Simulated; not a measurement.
How stiff is this cell of WO3?

Cell: a measured structure from the Crystallography Open Database (COD), ions relaxed with PBE at fixed cell.

```yaml
crystal:
  lattice:
    - [7.29800, 0.00000, 0.00000]
    - [-3.64900, 6.32025, 0.00000]
    - [0.00000, 0.00000, 3.89900]
  atoms:
    - { symbol: W, position: [0.50000, 0.00000, 0.00000] }
    - { symbol: W, position: [0.50000, 0.50000, 0.00000] }
    - { symbol: W, position: [0.00000, 0.50000, 0.00000] }
    - { symbol: O, position: [0.50000, 0.00000, 0.50000] }
    - { symbol: O, position: [0.50000, 0.50000, 0.50000] }
    - { symbol: O, position: [0.00000, 0.50000, 0.50000] }
    - { symbol: O, position: [0.21157, 0.42314, 0.00000] }
    - { symbol: O, position: [0.78843, 0.21157, 0.00000] }
    - { symbol: O, position: [0.57686, 0.78843, 0.00000] }
    - { symbol: O, position: [0.78843, 0.57686, 0.00000] }
    - { symbol: O, position: [0.21157, 0.78843, 0.00000] }
    - { symbol: O, position: [0.42314, 0.21157, 0.00000] }
```

Sites (sets of like atoms) are named by element and the number of their first atom in this list.

The numbers come from a DFT calculation (PBE, plane waves and PAW, scalar-relativistic, 420 eV cutoff, Γ-centred 5×5×8 k-points, Fermi–Dirac smearing 0.02 eV).

The cell is stretched along z (the third Cartesian axis of the run's cell), x and y held, and the ions relax again each time. Tension counts as positive.

```
strain along z (%)  stress along z (GPa)  stress along x (GPa)  gap on the k-mesh (eV)
                -3                  -8.4                 -10.1                    0.71
                -2                     ?                     ?                       ?
                -1                   3.7                  -9.4                    0.66
                 0                   8.9                  -8.9                    0.63
                +1                  13.5                  -8.4                    0.61
                +2                  17.6                  -8.1                    0.58
                +3                  21.3                  -7.8                    0.55
```

Problem. Estimate the row at -2 % from the others.

Solution. stress along z (GPa): -2.0; stress along x (GPa): -9.7; gap on the k-mesh (eV): 0.69. Worked: parabolas through the other 6 rows give -2.1 and -9.7 GPa at -2 %. Their slopes at zero strain are 495 GPa (the stiffness along z) and 39 GPa (the coupling of z to x). They hold at this cell, where the calculated pressure is 3.0 GPa. The gap closes by 28 meV per per cent of stretch between the rows next to zero strain; the parabola gives 0.69 eV for the withheld row.

PBE gaps are too small, by a third to a half in many semiconductors; their changes with strain are better.

All values belong to this cell and structure model.

Cost: 7 timed runs behind this (inputs of 12 atoms) needed 7.2 to 8.9 s of wall time each (median 7.4 s), on 4 threads of Arm Neoverse V2. Launch command: `dft run input.yaml --threads 4 --pin off --max-ram 8192MiB --backend cpu --events-out ev --progress --plain --runs-dir out`. The hosts were shared, so the times are rough. The program was a development build.
